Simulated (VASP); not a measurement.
Crystal: CaMn2P2.

```
CELL_PARAMETERS angstrom
3.79455 0.00000 0.00000
-1.89728 3.28618 0.00000
0.00000 0.00000 6.78174
ATOMIC_POSITIONS crystal
Mn 0.66667 0.33333 0.38335
Mn 0.33333 0.66667 0.61665
Ca 0.00000 0.00000 0.00000
P 0.33333 0.66667 0.28199
P 0.66667 0.33333 0.71801
```

The cell is a database's computed one.

* Program: VASP 6.6.1
* Task: relaxation of cell and atoms
* Functional: PBE
* Dispersion: TS-HI
* Potentials or basis: VASP PAW PBE potentials, release 64 (Mn_pv, Ca_sv, P)
* Cutoff: 600 eV
* k mesh: 6 × 6 × 3
* Occupations: fermi-dirac, width 0.05 eV
* Spin: collinear spin, ferromagnetic start
* Starting moments: [4.0, 4.0, 0.0, 0.0, 0.0] μB

At the start: pressure -3.9 GPa; volume 16.91 Å³/atom.

How do energy, volume and symmetry change on relaxing?

Over 8 steps the energy falls by 10.4 meV/atom and the volume is 16.17 Å³/atom (-4.4 %); space group P-3m1 (No. 164, to 0.05 Å); moment 3.65 μB per cell.

Step by step:
| step | energy change (eV) | largest force (eV/Å) | pressure (GPa) | volume (Å³) |
| --- | --- | --- | --- | --- |
| 1 | 0.0000 | 0.1622 | -3.85 | 84.57 |
| 2 | -0.0389 | 0.2755 | 2.03 | 79.68 |
| 3 | -0.0464 | 0.2071 | 0.24 | 81.01 |
| 4 | -0.0464 | 0.2015 | 0.13 | 81.11 |
| 5 | -0.0505 | 0.0548 | 0.00 | 80.96 |
| 6 | -0.0505 | 0.0641 | -0.04 | 80.89 |
| 7 | -0.0506 | 0.0381 | -0.02 | 80.92 |
| 8 | -0.0519 | 0.0056 | -0.01 | 80.83 |

Final structure:
```
Mn Ca P
1.0
     3.74718    0.00000    0.00000
    -1.87359    3.24515    0.00000
     0.00000    0.00000    6.64749
Mn Ca P
2 1 2
Direct
  0.66667 0.33333 0.38052
  0.33333 0.66667 0.61948
  0.00000 0.00000 0.00000
  0.33333 0.66667 0.27949
  0.66667 0.33333 0.72051
```

Caveat: only a ferromagnetic start was run, and an antiferromagnetic order may lie lower in energy; pairwise dispersion overbinds metals, which lowers pressure and volume.

Time and hardware: the VASP run behind this (5 atoms in its input) needed 12 min on one MPI rank of AMD EPYC 9R45 (Zen 5). Launch command: `mpirun -np 1 vasp_std > vasp.out`. The host was shared with other jobs.
